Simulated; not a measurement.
# SiS2: properties at the relaxed cell

An exercise on one series of results from a longer session: the logs are not shown, and one member is left open.

Computed with an electronic-structure code (DFT PBEsol, scalar-relativistic, plane waves, PAW, unless a step's input says otherwise).

1 further run of the same task is left out (set aside as unsound or not needed).

### The structure to begin with

It takes space group I-42d (No. 122, tetragonal). The conventional cell has a = 5.500 Å, b = 5.500 Å, c = 8.608 Å, α = 90.00°, β = 90.00°, γ = 90.00°. Si (site symmetry -4) has 4 S at 2.14 Å as nearest neighbours. S (site symmetry 2) is surrounded by 2 Si at 2.14 Å.

Structure file:

```cif
data_structure
_symmetry_space_group_name_H-M 'P 1'
_symmetry_Int_Tables_number 1
_cell_length_a 5.8010
_cell_length_b 5.8010
_cell_length_c 5.8010
_cell_angle_alpha 123.403
_cell_angle_beta 123.403
_cell_angle_gamma 84.200
_cell_volume 130.20
loop_
_atom_site_label
_atom_site_type_symbol
_atom_site_fract_x
_atom_site_fract_y
_atom_site_fract_z
_atom_site_occupancy
Si1 Si 0.00000 0.00000 0.00000 1
Si2 Si 0.75000 0.25000 0.50000 1
S1 S 0.37500 0.35029 0.47529 1
S2 S 0.64971 0.12500 0.02471 1
S3 S 0.87500 0.89971 0.52471 1
S4 S 0.10029 0.62500 0.97529 1
```

This cell was relaxed beforehand with the same method: volume 21.70 Å³/atom, gap on the mesh 2.90 eV.

Set-up of the first run:

The input, input.yaml:

```yaml
crystal:
  lattice:
    - [-2.7222457786, 2.7222457786, 4.2607158851]
    - [2.7222457786, -2.7222457786, 4.2607158851]
    - [2.7222457786, 2.7222457786, -4.2607158851]
  atoms:
    - { symbol: Si, position: [0.0, 0.0, 0.0] }
    - { symbol: Si, position: [0.75, 0.25, 0.5] }
    - { symbol: S, position: [0.375, 0.3502909783, 0.4752909783] }
    - { symbol: S, position: [0.6497090217, 0.125, 0.0247090217] }
    - { symbol: S, position: [0.875, 0.8997090217, 0.5247090217] }
    - { symbol: S, position: [0.1002909783, 0.625, 0.9752909783] }
basis:
  ecutwfc: 420
kpoints:
  mp_grid: { grid: [6, 6, 6] }
hamiltonian:
  xc: pbesol
scf:
  occupations: { method: gaussian, width: 0.02 }
output:
  forces: true
  stress: true
  eigenvalues: true
relax:
  adjacent_minimum: "off"
  f_tol: 0.01
  max_steps: 30
  cell: { stress_tol: 0.1, fix: [volume] }
```

On the command line:

```
$ dft run input.yaml --threads 2 --pin off --max-ram 5120MiB --backend cpu --events-out ev --progress --plain --runs-dir out
```

Among the steps run: The cell scaled to 0.97 of its volume; Volume × 1.03; Point at V/V0 = 0.94; Point at V/V0 = 1.06; Volume × 0.91; Volume × 1.10; Point at V/V0 = 0.88.

One of the session's tables, all rows but one given; the rest of the session is left out.

It belongs to the step «Fit of the equation of state». 

```
volume (Å³/atom)  energy above the lowest point (meV/atom)  pressure (GPa)  gap on the mesh (eV)
          19.097                                      30.8            4.21                  2.19
          19.748                                      16.5            2.93                  2.36
          20.399                                       7.0            1.82                  2.55
          21.050                                       1.7            0.89                  2.75
          21.701                                       0.0            0.01                  2.90
          22.352                                       1.5           -0.72                  3.04
          23.003                                         ?               ?                     ?
          23.871                                      14.4           -1.94                  3.33
```

Estimate the missing values for volume (Å³/atom) = 23.003.

Worked estimate for «energy above the lowest point (meV/atom)». A straight line through the neighbours (22.352, 1.5) and (23.871, 14.4) gives 1.5 + (14.4 − 1.5) × (23.003 − 22.352) / (23.871 − 22.352) = 7.0; a parabola fitted to 3 rows on both sides gives 5.4.

As computed: energy above the lowest point (meV/atom): 5.6; pressure (GPa): -1.31; gap on the mesh (eV): 3.17. In «energy above the lowest point (meV/atom)» the line misses by +1.4 and the parabola by -0.2.

Time and hardware: 7 of the runs behind this (PBEsol fixed-volume relaxation; inputs of 6 atoms) took 20 to 31 s of wall time each (median 25 s), on 2 threads of Intel Xeon Platinum 8259CL (Skylake/Cascade Lake). The hosts were shared, so the times are rough. The program was a development build.
